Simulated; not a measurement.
# HgIBr (Cmc2_1): reference runs

Aim: a first look at HgIBr with PBE, on the cell as given and on a disturbed one, then over a range of volumes.

Everything below comes from runs of the program. Logs are shortened: lines on timing, memory, paths and dates and some standing lists are left out, and cuts for length are marked.

## Step 1: The crystal as given

The structure is orthorhombic, space group Cmc2_1 (No. 36). Conventional cell: a = 5.036 Å, b = 7.126 Å, c = 13.226 Å, α = 90.00°, β = 90.00°, γ = 90.00°. Hg (site symmetry m) is surrounded by 1 Br at 2.49 Å and 1 I at 2.64 Å. I (site symmetry m) has 1 Hg at 2.64 Å as nearest neighbours. Br (site symmetry m) is surrounded by 1 Hg at 2.49 Å.

The cell comes from a database or a generator and needn't be the stable form of this composition.

## Step 2: Single point, PBE

The input, input.yaml:

```yaml
crystal:
  lattice:
    - [2.5180209688, -3.5630538295, 0.0]
    - [2.5180209688, 3.5630538295, 0.0]
    - [0.0, 0.0, 13.22607505]
  atoms:
    - { symbol: Hg, position: [0.82972436, 0.17027564, 0.99878171] }
    - { symbol: Hg, position: [0.17027564, 0.82972436, 0.49878171] }
    - { symbol: I, position: [0.89450345, 0.10549655, 0.36604035] }
    - { symbol: I, position: [0.10549655, 0.89450345, 0.86604035] }
    - { symbol: Br, position: [0.56817029, 0.43182971, 0.12317894] }
    - { symbol: Br, position: [0.43182971, 0.56817029, 0.62317894] }
hamiltonian:
  xc: pbe
  pseudopotentials: { kind: paw }
kpoints:
  mp_grid: { grid: [7, 7, 2] }
scf:
  occupations: { method: fermi_dirac, width: 0.05 }
output:
  forces: true
  stress: true
  eigenvalues: true
```

Potentials or basis: built-in PAW.

Command:

```console
$ dft run input.yaml --threads 2 --pin off --max-ram 5120MiB --backend cpu --events-out ev --progress --plain --runs-dir out
```

Output:

```text
Warning: RAYON_NUM_THREADS=2 ignored (pool sized by the plan → 2); use --threads N
Engine: dft, aarch64-unknown-linux-gnu
Pseudopotentials: kind: paw
Pseudopotential: Hg, paw, valence charge 20, recommended cutoff 420 eV (normal), Hg.paw
Pseudopotential: I, paw, valence charge 17, recommended cutoff 420 eV (normal), I.paw
Pseudopotential: Br, paw, valence charge 7, recommended cutoff 420 eV (normal), Br.paw
Functional definition: PBE
  parameter kappa = 0.804
  parameter beta = 0.06672455060314922
  exchange = pbe_x(kappa = kappa, mu = beta*pi^2/3)
  correlation = pbe_c(beta = beta)
Crystal: 6 atoms, lattice volume = 237.325 Å³
Basis set: ecut = 420 eV, 4659 PW (Γ), exchange–correlation on 60×60×180 points (8 copies of the dense FFT grid, shifted against one another)
Bands: 53, of which v1, the nominal top of the filled ones, is band 44 counted from 1 (43 counted from 0)
Symmetry: 4 space group operations
Space group: Cmc21 (ITA 36), of the structure as read, at distance tolerance 6.2e-5 Å
k-points: 32 of 98
Non-local potential: Hg, projectors of the file, l = 0: 3, l = 1: 2, l = 2: 2, l = 3: 1
Non-local potential: I, projectors of the file, l = 0: 2, l = 1: 2, l = 2: 2, l = 3: 2
Non-local potential: Br, projectors of the file, l = 0: 2, l = 1: 2, l = 2: 2
PAW form: soft (Blöchl's): semilocal exchange-correlation on the pseudo side does not see the compensation charge
PAW one-centre angular grid: Hg, 590 points (default); XC on 64 Gauss nodes
PAW one-centre angular grid: I, 590 points (default); XC on 64 Gauss nodes
PAW one-centre angular grid: Br, 110 points (default); XC on 64 Gauss nodes
Initial density: superposition of atomic densities (neutral atoms: chi_scale 0, normalization atom), corrected by the library's trained network
Initial wavefunctions: pseudopotential atomic-orbital guess
Functional: x = pbe(κ = 0.804, μ = 0.2195149727645171), c = pbe(β = 0.06672455060314922)
SCF iter   1: F=—  HF=-48221.383024 eV  |F-HF|=—  |Δ(HF+E_count)|=         —  Δρ=9.84e-4  dr2=4.39e-3  ethr=1.77e-3  ⟨swp⟩=9.1  Hψ=7640  notcnv=0  defer=47
preconditioner: auto → Resta (q_TF=auto, 2.312 Å⁻¹)  ε∞=3.7  [insulator: Δε(μ)=2.278 eV  Ē_g=10.527 eV  σ=0.050 eV  W_gap=1.00  n_scr=50 (ndim 8)  ℏωp=17.4 eV  f_vac=0.185  D(μ)=0.00/eV (n_scr^D=0)  ε∞_Penn≈3.7]
SCF iter   2: F=—  HF=-48221.388013 eV  |F-HF|=—  |Δ(HF+E_count)|=   4.99e-3  Δρ=5.29e-4  dr2=9.61e-4  ethr=4.99e-6  ⟨swp⟩=3.3  Hψ=3702  notcnv=0  defer=84
SCF iter   3: F=—  HF=-48221.388057 eV  |F-HF|=—  |Δ(HF+E_count)|=   4.44e-5  Δρ=2.98e-4  dr2=2.52e-4  ethr=1.09e-6  ⟨swp⟩=2.5  Hψ=2393  notcnv=0  defer=53
automatic band count: iteration 3 solves 52 bands in place of 53: the levels show a gap, and the empty bands left out lie too high to hold charge; the band table lists the bands solved (type scf.n_extra_bands for more)
SCF iter   4: F=—  HF=-48221.388163 eV  |F-HF|=—  |Δ(HF+E_count)|=   1.05e-4  Δρ=5.36e-5  dr2=1.07e-5  ethr=2.86e-7  ⟨swp⟩=2.0  Hψ=2378  notcnv=0  defer=53
SCF iter   5: F=—  HF=-48221.388066 eV  |F-HF|=—  |Δ(HF+E_count)|=   9.70e-5  Δρ=2.60e-5  dr2=4.01e-6  ethr=1.22e-8  ⟨swp⟩=2.0  Hψ=2342  notcnv=0  defer=53
SCF iter   6: F=—  HF=-48221.388066 eV  |F-HF|=—  |Δ(HF+E_count)|=   3.99e-7  Δρ=8.66e-6  dr2=3.25e-7  ethr=4.56e-9  ⟨swp⟩=2.0  Hψ=2254  notcnv=0  defer=53
SCF iter   7: F=-48221.388066 eV  HF=-48221.388066 eV  |F-HF|=1.88e-8  |Δ(HF+E_count)|=   6.62e-8  Δρ=1.86e-6  dr2=1.45e-8  ethr=1.14e-10  ⟨swp⟩=13.0  Hψ=7815  notcnv=0
SCF 1 converged in 7 iterations: F = -48221.388066 eV  dr2 = 1.45e-8
SCF converged after 7 iterations
Free energy (F): -48221.388066 eV
Harris-Foulkes:  -48221.388066 eV  (|F-HF|=1.88e-8)
Internal energy: -48221.388066 eV  (E = F + TS)
E sigma→0 (E₀):  -48221.388066 eV
Fermi energy:    4.809951 eV
--- Per-component energies (eV) ---
  E_band       = -2005.529066
  E_kinetic    = 1847.169174
  E_local      = -13513.394363  (includes V_loc(G=0)·N_el)
  E_nonlocal   = 104.998840
  E_hartree    = 6138.398225
  E_xc         = -1221.978053
  E_vxc        = -983.432684  (∫ρ·V_xc dr)
  E_paw        = -34014.376304  (= ΣΔE_a)
  E_vpaw       = -1737.672468  (= ΣTr[D̂ρ^β])
  E_aug_tail   = 0.001835  (compensation charges beyond the density's cutoff)
  E_ewald      = -7562.207420
  E_smearing   = -0.000000  (= −TS)
  E_closure    = 0.000000  (closes the sum)
  Σ components = -48221.388066   (vs F -48221.388066, Δ=0.00e0)
--- Forces (eV/Å), atoms counted from 1 ---
  atom   1  Hg    -0.00000000     0.02909254    -0.00831406
  atom   2  Hg     0.00000000    -0.02909254    -0.00831406
  atom   3  I     -0.00000000     0.08004745    -0.08871659
  atom   4  I      0.00000000    -0.08004745    -0.08871659
  atom   5  Br    -0.00000000     0.03207620     0.09703239
  atom   6  Br     0.00000000    -0.03207620     0.09703239
  max |Σ_I F_I| component: 3.48e-6 eV/Å
--- Stress (GPa, compression-positive) ---
        0.654164       0.000000       0.000000
        0.000000       1.030190       0.000000
        0.000000       0.000000       0.841284
  P = ⅓ Tr σ = 0.8419 GPa (8.419 kbar)
--- Band table (eV; the first three rows and the last of 32) ---
  k-point 0: bands = ["-110.0326", "-110.0326", "-58.6265", "-58.6265", "-58.4362", "-58.4362", "-58.4325", "-58.4325", "-40.2203", "-40.2203", "-40.1522", "-40.1522", "-40.1483", "-40.1483", "-39.9580", "-39.9580", "-39.9575", "-39.9575", "-10.1079", "-10.0894", "-7.9535", "-7.9028", "-2.7300", "-2.6534", "-2.2066", "-2.1994", "-2.1981", "-2.1849", "-1.7824", "-1.7817", "-1.6988", "-1.6966", "0.1734", "0.4132", "1.6969", "2.1209", "2.7658", "2.8576", "2.8762", "3.1214", "3.4783", "3.4852", "3.5790", "3.5815", "5.8605", "6.8197", "8.0671", "8.2024", "9.1027", "9.1459", "11.4807", "11.5113"]
  k-point 1: bands = ["-110.0326", "-110.0326", "-58.6265", "-58.6265", "-58.4362", "-58.4362", "-58.4325", "-58.4325", "-40.2203", "-40.2203", "-40.1522", "-40.1522", "-40.1483", "-40.1483", "-39.9580", "-39.9580", "-39.9575", "-39.9575", "-10.0987", "-10.0987", "-7.9282", "-7.9282", "-2.6907", "-2.6907", "-2.1987", "-2.1987", "-2.1967", "-2.1967", "-1.7821", "-1.7821", "-1.6978", "-1.6978", "0.2732", "0.2732", "1.9569", "1.9569", "2.8668", "2.8668", "2.8755", "2.8755", "3.4818", "3.4818", "3.5959", "3.5959", "6.3356", "6.3356", "8.1537", "8.1537", "9.1252", "9.1252", "11.3615", "11.3615"]
  k-point 2: bands = ["-110.0326", "-110.0326", "-58.6265", "-58.6265", "-58.4362", "-58.4362", "-58.4325", "-58.4325", "-40.2203", "-40.2203", "-40.1522", "-40.1522", "-40.1482", "-40.1482", "-39.9580", "-39.9580", "-39.9575", "-39.9575", "-10.0906", "-10.0746", "-7.9232", "-7.8799", "-2.7133", "-2.6373", "-2.2048", "-2.1965", "-2.1684", "-2.1579", "-1.7809", "-1.7800", "-1.6995", "-1.6975", "0.1801", "0.3235", "1.6433", "2.0378", "2.6048", "2.6911", "2.8492", "2.9858", "3.1866", "3.2985", "3.5344", "3.5802", "6.1296", "6.7909", "8.4234", "8.5534", "9.1262", "9.2571", "10.9784", "11.7020"]
  k-point 31: bands = ["-110.0326", "-110.0326", "-58.6266", "-58.6266", "-58.4362", "-58.4362", "-58.4326", "-58.4326", "-40.2204", "-40.2204", "-40.1520", "-40.1520", "-40.1481", "-40.1481", "-39.9578", "-39.9578", "-39.9575", "-39.9575", "-9.9671", "-9.9671", "-7.6894", "-7.6894", "-2.5368", "-2.5368", "-2.0982", "-2.0982", "-2.0819", "-2.0819", "-1.7596", "-1.7596", "-1.7224", "-1.7224", "0.0639", "0.0639", "1.1283", "1.1283", "1.9745", "1.9745", "2.1380", "2.1380", "3.0715", "3.0715", "3.2033", "3.2033", "6.2415", "6.2415", "8.6831", "8.6831", "9.9028", "9.9028", "10.4678", "10.4678"]
```

It took 12 s on 2 threads of Arm Neoverse V2, shared host; peak memory 0.61 GiB.

Results:

* Free energy: -48221.3881 eV
* Pressure: 0.8 GPa
* Largest force: 0.119 eV/Å
* Band gap on the k mesh: 2.26 eV, indirect (least direct gap 2.28 eV)

Forces in eV/Å, atoms in the order of the input:
```
Hg   0.000  0.029 -0.008
Hg   0.000 -0.029 -0.008
I    0.000  0.080 -0.089
I    0.000 -0.080 -0.089
Br   0.000  0.032  0.097
Br   0.000 -0.032  0.097
```

Stress tensor (GPa, compression positive):
```
0.65 0.00 0.00
0.00 1.03 0.00
0.00 0.00 0.84
```

Levels at points of the mesh, in eV from the valence-band top:
| k point | band 41 | band 42 | band 43 | band 44 | band 45 | band 46 | band 47 | band 48 |
| --- | --- | --- | --- | --- | --- | --- | --- | --- |
| (0.00, 0.00, 0.00) | -0.12 | -0.11 | -0.02 | -0.01 | 2.26 | 3.22 | 4.47 | 4.61 |
| (0.00, 0.00, -0.50) | -0.11 | -0.11 | 0.00 | 0.00 | 2.74 | 2.74 | 4.56 | 4.56 |

Caveat: odd divisions of the mesh miss points on the zone boundary, where band edges often lie, so the gap on the mesh can be too wide; spin-orbit coupling is left out, which moves the levels of the heavy elements; this functional lacks dispersion, which binds the layers, so the pressure and a relaxed spacing across them are unreliable.

## Step 3: Single point, PBE (atoms moved at random, drawn with an rms of 0.05 Å)

The input, input.yaml:

```yaml
crystal:
  lattice:
    - [2.5180209688, -3.5630538295, 0.0]
    - [2.5180209688, 3.5630538295, 0.0]
    - [0.0, 0.0, 13.22607505]
  atoms:
    - { symbol: Hg, position: [0.819637, 0.170561, 1.000475] }
    - { symbol: Hg, position: [0.170069, 0.839981, 0.499873] }
    - { symbol: I, position: [0.897412, 0.104046, 0.366134] }
    - { symbol: I, position: [0.111215, 0.90311, 0.864212] }
    - { symbol: Br, position: [0.57949, 0.440465, 0.12022] }
    - { symbol: Br, position: [0.438413, 0.56636, 0.625005] }
hamiltonian:
  xc: pbe
  pseudopotentials: { kind: paw }
kpoints:
  mp_grid: { grid: [7, 7, 2] }
scf:
  occupations: { method: fermi_dirac, width: 0.05 }
output:
  forces: true
  stress: true
  eigenvalues: true
```

Potentials or basis: built-in PAW.

Command:

```console
$ dft run input.yaml --threads 2 --pin off --max-ram 5120MiB --backend cpu --events-out ev --progress --plain --runs-dir out
```

Run time: 20 s. Hardware: 2 threads of Arm Neoverse V2, shared host; peak memory 0.72 GiB.

Results (log left out):

| Item | Value |
| --- | --- |
| Free energy | -48221.3296 eV |
| Pressure | 0.9 GPa |
| Largest force | 1.183 eV/Å |
| Band gap on the k mesh | 2.15 eV, indirect (least direct gap 2.16 eV) |

Forces in eV/Å, atoms in the order of the input:
```
Hg   0.005 -0.809 -0.862
Hg  -0.003 -0.541  0.464
I    0.005  0.278 -0.257
I   -0.016  0.196  0.211
Br   0.006  0.590  0.667
Br   0.003  0.286 -0.223
```

Stress tensor (GPa, compression positive):
```
0.64 0.03 0.02
0.03 1.16 0.37
0.02 0.37 0.96
```

Levels at points of the mesh, in eV from the valence-band top:
| k point | band 40 | band 41 | band 42 | band 43 | band 44 | band 45 | band 46 | band 47 | band 48 | band 49 |
| --- | --- | --- | --- | --- | --- | --- | --- | --- | --- | --- |
| (0.00, 0.00, 0.00) | -0.57 | -0.25 | -0.16 | -0.10 | -0.01 | 2.15 | 3.12 | 4.39 | 4.53 | 5.42 |
| (0.00, 0.00, -0.50) | -0.77 | -0.25 | -0.14 | -0.10 | 0.00 | 2.56 | 2.70 | 4.46 | 4.50 | 5.43 |

Caveat: odd divisions of the mesh miss points on the zone boundary, where band edges often lie, so the gap on the mesh can be too wide; spin-orbit coupling is left out, which moves the levels of the heavy elements.

## Step 4: Single point, PBE, 37.18 Å³/atom (volume scaled by 0.94)

The input, input.yaml:

```yaml
crystal:
  lattice:
    - [2.4666183625, -3.490318036, 0.0]
    - [2.4666183625, 3.490318036, 0.0]
    - [0.0, 0.0, 12.9560793918]
  atoms:
    - { symbol: Hg, position: [0.82972436, 0.17027564, 0.99878171] }
    - { symbol: Hg, position: [0.17027564, 0.82972436, 0.49878171] }
    - { symbol: I, position: [0.89450345, 0.10549655, 0.36604035] }
    - { symbol: I, position: [0.10549655, 0.89450345, 0.86604035] }
    - { symbol: Br, position: [0.56817029, 0.43182971, 0.12317894] }
    - { symbol: Br, position: [0.43182971, 0.56817029, 0.62317894] }
hamiltonian:
  xc: pbe
  pseudopotentials: { kind: paw }
kpoints:
  mp_grid: { grid: [7, 7, 2] }
scf:
  occupations: { method: fermi_dirac, width: 0.05 }
output:
  forces: true
  stress: true
  eigenvalues: true
  write_density: true
  write_potential: true
  elf: true
  volumetric_format: npy
```

Command:

```console
$ dft run input.yaml --threads 2 --pin off --max-ram 5120MiB --backend cpu --events-out ev --progress --plain --runs-dir out
```

It took 19 s on 2 threads of Arm Neoverse V2, shared host; peak memory 0.61 GiB.

It converged, with:

```yaml
Free_energy: -48221.2259 eV
Pressure: 2.9 GPa
Largest_force: 0.684 eV/Å
Band_gap_on_the_k_mesh: 2.45 eV, indirect (least direct gap 2.46 eV)
```

Caveat: odd divisions of the mesh miss points on the zone boundary, where band edges often lie, so the gap on the mesh can be too wide; spin-orbit coupling is left out, which moves the levels of the heavy elements; this functional lacks dispersion, which binds the layers, so the pressure and a relaxed spacing across them are unreliable.

## Step 5: Single point, PBE, 37.97 Å³/atom (volume scaled by 0.96)

Edit input.yaml of step 4 so:

```diff
@@ -2,5 +2,5 @@
   lattice:
-    - [2.4666183625, -3.490318036, 0.0]
-    - [2.4666183625, 3.490318036, 0.0]
-    - [0.0, 0.0, 12.9560793918]
+    - [2.4839894867, -3.5148985503, 0.0]
+    - [2.4839894867, 3.5148985503, 0.0]
+    - [0.0, 0.0, 13.0473223937]
   atoms:
```

Potentials or basis: built-in PAW.

Command:

```console
$ dft run input.yaml --threads 2 --pin off --max-ram 5120MiB --backend cpu --events-out ev --progress --plain --runs-dir out
```

Output:

```text
Warning: RAYON_NUM_THREADS=2 ignored (pool sized by the plan → 2); use --threads N
[... 4 set-up lines as earlier in the session ...]
[... 58 lines left out ...]
  atom   5  Br     0.00000000     0.27794502     0.36758101
  atom   6  Br     0.00000000    -0.27794502     0.36758101
  max |Σ_I F_I| component: 9.02e-6 eV/Å
--- Stress (GPa, compression-positive) ---
        1.215373       0.000000       0.000000
        0.000000       2.871737       0.000000
        0.000000       0.000000       2.362361
  P = ⅓ Tr σ = 2.1498 GPa (21.498 kbar)
--- Band table (eV; the first three rows and the last of 32) ---
  k-point 0: bands = ["-109.6294", "-109.6294", "-58.2387", "-58.2387", "-58.0282", "-58.0282", "-58.0244", "-58.0244", "-39.7974", "-39.7974", "-39.7289", "-39.7289", "-39.7248", "-39.7248", "-39.5380", "-39.5380", "-39.5372", "-39.5372", "-9.7858", "-9.7625", "-7.6159", "-7.5522", "-2.4123", "-2.3215", "-1.8622", "-1.8510", "-1.8494", "-1.8345", "-1.3857", "-1.3848", "-1.2906", "-1.2877", "0.5363", "0.8099", "2.0583", "2.5334", "3.1813", "3.2702", "3.2958", "3.5722", "3.9354", "3.9482", "4.0528", "4.0646", "6.4629", "7.5008", "8.4787", "8.6540", "9.5366", "9.5836", "12.0471", "12.1277", "12.2334"]
  k-point 1: bands = ["-109.6294", "-109.6294", "-58.2387", "-58.2387", "-58.0282", "-58.0282", "-58.0244", "-58.0244", "-39.7974", "-39.7974", "-39.7289", "-39.7289", "-39.7248", "-39.7248", "-39.5380", "-39.5380", "-39.5372", "-39.5372", "-9.7743", "-9.7743", "-7.5841", "-7.5841", "-2.3654", "-2.3654", "-1.8502", "-1.8502", "-1.8498", "-1.8498", "-1.3852", "-1.3852", "-1.2892", "-1.2892", "0.6473", "0.6473", "2.3550", "2.3550", "3.2828", "3.2828", "3.2966", "3.2966", "3.9420", "3.9420", "4.0794", "4.0794", "6.9729", "6.9729", "8.5846", "8.5846", "9.5611", "9.5611", "11.9534", "11.9534", "12.9828"]
  k-point 2: bands = ["-109.6294", "-109.6294", "-58.2387", "-58.2387", "-58.0282", "-58.0282", "-58.0244", "-58.0244", "-39.7974", "-39.7974", "-39.7288", "-39.7288", "-39.7248", "-39.7248", "-39.5379", "-39.5379", "-39.5372", "-39.5372", "-9.7657", "-9.7455", "-7.5823", "-7.5278", "-2.3933", "-2.3027", "-1.8586", "-1.8477", "-1.8172", "-1.8039", "-1.3844", "-1.3833", "-1.2913", "-1.2888", "0.5417", "0.7048", "2.0046", "2.4439", "3.0072", "3.1001", "3.2657", "3.4206", "3.6195", "3.7408", "4.0064", "4.0557", "6.7503", "7.4641", "8.8572", "9.0150", "9.5960", "9.7350", "11.5275", "12.1966", "12.3581"]
  k-point 31: bands = ["-109.6294", "-109.6294", "-58.2388", "-58.2388", "-58.0283", "-58.0283", "-58.0245", "-58.0245", "-39.7975", "-39.7975", "-39.7286", "-39.7286", "-39.7246", "-39.7246", "-39.5377", "-39.5377", "-39.5373", "-39.5373", "-9.6223", "-9.6223", "-7.3217", "-7.3217", "-2.1919", "-2.1919", "-1.7377", "-1.7377", "-1.7184", "-1.7184", "-1.3603", "-1.3603", "-1.3190", "-1.3190", "0.4165", "0.4165", "1.4638", "1.4638", "2.3107", "2.3107", "2.4942", "2.4942", "3.5065", "3.5065", "3.6578", "3.6578", "6.8215", "6.8215", "9.1298", "9.1298", "10.4042", "10.4042", "10.8917", "10.8917", "12.6182"]
```

It took 18 s on 2 threads of Arm Neoverse V2, shared host; peak memory 0.62 GiB.

Results:

```
Free energy            : -48221.3010 eV
Pressure               : 2.1 GPa
Largest force          : 0.479 eV/Å
Band gap on the k mesh : 2.38 eV, indirect (least direct gap 2.40 eV)
```

Caveat: odd divisions of the mesh miss points on the zone boundary, where band edges often lie, so the gap on the mesh can be too wide; spin-orbit coupling is left out, which moves the levels of the heavy elements; this functional lacks dispersion, which binds the layers, so the pressure and a relaxed spacing across them are unreliable.

## Step 6: Single point, PBE, 38.76 Å³/atom (volume scaled by 0.98)

Edit input.yaml of step 5 so:

```diff
@@ -2,5 +2,5 @@
   lattice:
-    - [2.4839894867, -3.5148985503, 0.0]
-    - [2.4839894867, 3.5148985503, 0.0]
-    - [0.0, 0.0, 13.0473223937]
+    - [2.50112099, -3.539139996, 0.0]
+    - [2.50112099, 3.539139996, 0.0]
+    - [0.0, 0.0, 13.137306771]
   atoms:
@@ -23,5 +23 @@
   eigenvalues: true
-  write_density: true
-  write_potential: true
-  elf: true
-  volumetric_format: npy
```

Potentials or basis: built-in PAW.

Command:

```console
$ dft run input.yaml --threads 2 --pin off --max-ram 5120MiB --backend cpu --events-out ev --progress --plain --runs-dir out
```

Run time: 12 s. Hardware: 2 threads of Arm Neoverse V2, shared host; peak memory 0.61 GiB.

It converged, with:

- Free energy: -48221.3542 eV
- Pressure: 1.5 GPa
- Largest force: 0.291 eV/Å
- Band gap on the k mesh: 2.32 eV, indirect (least direct gap 2.34 eV)

Caveat: odd divisions of the mesh miss points on the zone boundary, where band edges often lie, so the gap on the mesh can be too wide; spin-orbit coupling is left out, which moves the levels of the heavy elements; this functional lacks dispersion, which binds the layers, so the pressure and a relaxed spacing across them are unreliable.

(Continued in part 2 of 2.)
